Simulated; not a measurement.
Crystal: Sn2Pt.

```
Pt Sn
1.0
     0.00000    3.21250    3.21250
     3.21250    0.00000    3.21250
     3.21250    3.21250    0.00000
Pt Sn
1 2
Direct
  0.00000 0.00000 0.00000
  0.75000 0.75000 0.75000
  0.25000 0.25000 0.25000
```

Base run:

| Property | Result |
| --- | --- |
| Program | unnamed code |
| Functional | r2SCAN |
| Potentials or basis | built-in PAW |
| Cutoff | 500 eV |
| Density cutoff | 2000 eV |
| k mesh | 7 × 7 × 7 |
| Occupations | fermi-dirac, width 0.05 eV |
| Spin | spin-orbit coupling, no magnetisation |

Its results: band gap on the k mesh none (metal or under the smearing width); pressure 2.5 GPa.

Task: After a change of settings the same cell gave: band gap on the k mesh none (metal or under the smearing width); pressure 3.2 GPa. Which change was it?
A. functional from r2SCAN to BLYP; cutoff from 500 eV to 420 eV; density cutoff from 2000 eV to 1680 eV; spin from spin-orbit coupling, no magnetisation to no spin polarisation; potential files from those of the base run to others of the same set
B. functional from r2SCAN to PBEsol; cutoff from 500 eV to 420 eV; density cutoff from 2000 eV to 1680 eV; spin from spin-orbit coupling, no magnetisation to no spin polarisation; potential files from those of the base run to others of the same set
C. spin from spin-orbit coupling, no magnetisation to no spin polarisation; potential files from those of the base run to others of the same set
D. functional from r2SCAN to PBEsol; cutoff from 500 eV to 420 eV; density cutoff from 2000 eV to 1680 eV; k mesh from 7 × 7 × 7 to 5 × 5 × 5

Result: C.

Caveats: the PAW data sets come from PBE, with cores solved anew for the run's functional, which leaves a small shift of forces and pressure.

Not every run made on this cell is shown here.

Cost: 8 timed runs behind this (inputs of 3 atoms) took 5.7 s to 1.9 min of wall time each (median 38 s), on 1 to 2 threads of Arm Neoverse V2 or Intel Xeon at 2.3 GHz. Of these: BLYP band structure, 5.8 s on one thread; PBEsol band structure, 5.9 s on one thread; r2SCAN band structure, 10 s on 2 threads; PBEsol band structure with spin-orbit coupling, 71 s on one thread; r2SCAN band structure with spin-orbit coupling (2 runs), 65 s to 1.9 min each on 1 to 2 threads. This isn't a like-for-like benchmark. The hosts were shared, and the program was a development build.
